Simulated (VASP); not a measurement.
Here is a VASP 6.6.1 calculation.

INCAR

```
SYSTEM = BaO
PREC = Accurate
ENCUT = 520
EDIFF = 1E-7
ISMEAR = -1
SIGMA = 0.05
LREAL = .False.
LASPH = .True.
NELM = 80
ALGO = Normal
ISIF = 2
LWAVE = .False.
LCHARG = .True.
GGA = PE
LELF = .True.
LVHAR = .True.
NBANDS = 24
```

The input KPOINTS:

```
regular mesh
0
Gamma
  6 6 7
  0 0 0
```

Contents of POSCAR:

```
BaO
1.0
    4.7592170000      0.0000000000      0.0000000000
    0.0000000000      4.7592170000      0.0000000000
    0.0000000000      0.0000000000      3.9513570000
Ba O
2 2
Direct
    0.5000000000      0.0000000000      0.7275400000
    0.0000000000      0.5000000000      0.2724600000
    0.0000000000      0.0000000000      0.0000000000
    0.5000000000      0.5000000000      0.0000000000
```

Potentials or basis: VASP PAW PBE potentials, release 64 (Ba_sv, O).

Launch:

```console
$ cat potpaw_PBE.64/Ba_sv/POTCAR potpaw_PBE.64/O/POTCAR > POTCAR
$ mpirun -np 1 vasp_std > vasp.out
```

(1) Predict the band gap on the k mesh.

(2) Predict the largest force.

Answers

(1) 2.75 eV, indirect (least direct gap 2.82 eV).

(2) 0.006 eV/Å.

Caveat: spin-orbit coupling is left out, which moves the levels of the heavy elements; an odd mesh through Γ misses points on the zone boundary, where band edges often lie.

Cost: the PBE single point behind this (4 atoms in its input) took 45 s on one MPI rank of Intel Xeon 6975P-C (Granite Rapids). The host was shared with other jobs.
